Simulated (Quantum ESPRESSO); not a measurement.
**TaRu in Quantum ESPRESSO: convergence with k mesh**

Input of the first run (k mesh 1 × 1 × 1); the others differ in this setting and in those tied to it:

The input pw.in:

```
&CONTROL
  calculation = 'scf'
  prefix = 'pwscf'
  outdir = './tmp'
  pseudo_dir = './pseudo'
  tprnfor = .true.
  tstress = .true.
  disk_io = 'nowf'
/
&SYSTEM
  ibrav = 0
  nat = 2
  ntyp = 2
  ecutwfc = 36
  ecutrho = 216
  nbnd = 22
  occupations = 'smearing'
  smearing = 'fd'
  degauss = 0.00999582
/
&ELECTRONS
  conv_thr = 4d-10
  electron_maxstep = 120
  mixing_beta = 0.5
/
ATOMIC_SPECIES
Ta   180.9479 Ta.GGA_PBE-JTH.UPF
Ru   101.0700 Ru.GGA_PBE-JTH.UPF
CELL_PARAMETERS angstrom
   3.0530000000    0.0000000000    0.0000000000
   0.0000000000    3.0530000000    0.0000000000
   0.0000000000    0.0000000000    3.3890000000
ATOMIC_POSITIONS crystal
Ta     0.5000000000    0.5000000000    0.5000000000
Ru     0.0000000000    0.0000000000    0.0000000000
K_POINTS automatic
1 1 1 0 0 0
```

Potentials or basis: JTH 2.0 PBE.

Command:

```sh
$ OMP_NUM_THREADS=1 pw.x -in pw.in > pw.out
```

Hardware: 1 thread of Arm Neoverse V2 (shared host).

Task: The values tried are 1 × 1 × 1, 3 × 3 × 2, 4 × 4 × 4, 5 × 5 × 5, 7 × 7 × 6, 8 × 8 × 7, 9 × 9 × 8, 11 × 11 × 10, 13 × 13 × 11, loosest first. From which on does the pressure stay within 0.1 GPa of the tightest run that finished?

Result: From 8 × 8 × 7 on.

| k mesh | energy less the tightest run, at zero smearing (meV/atom) | pressure (GPa) | SCF cycles | CPU time (s) | peak memory (GiB) |
| --- | --- | --- | --- | --- | --- |
| 1 × 1 × 1 | -3736.88 | -37.16 | 10 | 5.1 | 0.07 |
| 3 × 3 × 2 | 171.41 | 6.98 | 10 | 6.2 | 0.07 |
| 4 × 4 × 4 | -14.97 | 2.82 | 9 | 7.8 | 0.07 |
| 5 × 5 × 5 | -6.55 | 3.45 | 11 | 9.3 | 0.07 |
| 7 × 7 × 6 | -10.60 | 3.18 | 10 | 13 | 0.08 |
| 8 × 8 × 7 | -2.95 | 3.35 | 9 | 16 | 0.08 |
| 9 × 9 × 8 | -0.17 | 3.46 | 9 | 19 | 0.09 |
| 11 × 11 × 10 | 1.31 | 3.53 | 9 | 28 | 0.1 |
| 13 × 13 × 11 | 0.00 | 3.43 | 9 | 36 | 0.11 |

Not settled before the last step: the energy (to 1 meV/atom). Meshes of other sizes hit other points, so gaps and Fermi surfaces needn't settle smoothly. The tightest run that finished is the yardstick and may itself not be fully converged.

Caveat, for the tightest run too: the cutoff is low for these files, which shifts pressure and relaxed volume. Spin-orbit coupling is left out, which matters for the levels of Ta.

The version of Quantum ESPRESSO was 7.5.
